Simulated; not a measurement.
# Strain and the gap of MgSe (P6_3mc)

MgSe (P6_3mc) from a database structure, relaxed with r2SCAN. Space group P6_3mc (No. 186), hexagonal; a = 4.223 Å, c = 6.813 Å in the conventional setting, 26.30 Å³ an atom. Mg has 4 Se at 2.57–2.58 Å; Se has 4 Mg at 2.57–2.58 Å.

The axes x, y and z are those of this cell:
```
Mg Se
1.0
     4.22269    0.00000    0.00000
    -2.11134    3.65696    0.00000
     0.00000    0.00000    6.81254
Mg Se
2 2
Direct
  0.66667 0.33333 0.49810
  0.33333 0.66667 0.99810
  0.66667 0.33333 0.87690
  0.33333 0.66667 0.37690
```

Unstrained: The PBE gap is direct at Γ: 2.661 eV. r2SCAN gives a direct gap of 3.352 eV at Γ. With HSE06 the gap is 3.635 eV and direct, at Γ. Meshes: PBE 12×12×4, r2SCAN 12×12×4, HSE06 6×6×4. Strains are changes of length per length, and xy shears are angles. After each strain the atoms were relaxed again with r2SCAN within the symmetry that the strain leaves, so tilts or polar shifts that break it weren't tested; points keep the names that they have in the unstrained zone. No spin polarisation and no zero-point or thermal motion.

Changes of the least gap in eV (an overlap counts as a negative gap):
```
                                      strain  volume change (%)  space group     PBE  r2SCAN   HSE06  energy rise, r2SCAN (meV/atom)
          biaxial -1.35 % in x and y, z held               -2.7       P6_3mc  +0.157  +0.167  +0.170                             3.5
xy shear, engineering strain (angle) -5.99 %               -0.1         P2_1  -0.077  -0.079  -0.079                             5.0
           isotropic +1.75 % on every length               +5.3       P6_3mc  -0.222  -0.239  -0.242                            10.7
                    uniaxial -1.82 % along y               -1.8       Cmc2_1  +0.091  +0.097  +0.099                             2.0
```

Biaxial -1.35 % in x and y, z held. HSE06: the gap goes from 3.635 to 3.805 eV (+0.170 eV). Stress change with r2SCAN, compression positive: xx +1.64, yy +1.64, zz +1.01 GPa.

Xy shear, engineering strain (angle) -5.99 %. HSE06: the gap goes from 3.635 to 3.556 eV (-0.079 eV). Stress change with r2SCAN, compression positive: xx -0.12, yy +0.10, zz -0.09, xy +1.01 GPa.

Isotropic +1.75 % on every length. HSE06: the gap goes from 3.635 to 3.393 eV (-0.242 eV). Stress change with r2SCAN, compression positive: xx -2.34, yy -2.34, zz -2.29 GPa. For HSE06, dE_g/d ln V = -4.7 eV over this step.

Uniaxial -1.82 % along y, other directions held. HSE06: the gap goes from 3.635 to 3.734 eV (+0.099 eV). Stress change with r2SCAN, compression positive: xx +0.80, yy +1.38, zz +0.65 GPa.

Spin-orbit coupling is left out.

The meshes of the hybrids are coarse, so their gaps aren't converged to the digits shown.

Wall time of the runs with 4 atoms in the input: PBE single point (5 runs), 4.8 to 21 s each; r2SCAN single point (5 runs), 12 to 41 s each; HSE06 single point (5 runs), 1.7 to 3.8 min each. They ran on 4 threads of AMD EPYC 7R43 (Zen 3). Launch command: `dft run input.yaml --threads 4 --pin off --max-ram 4608MiB --backend cpu --events-out ev --progress --plain --runs-dir out`. This isn't a like-for-like benchmark. The hosts were shared, and the program was a development build.
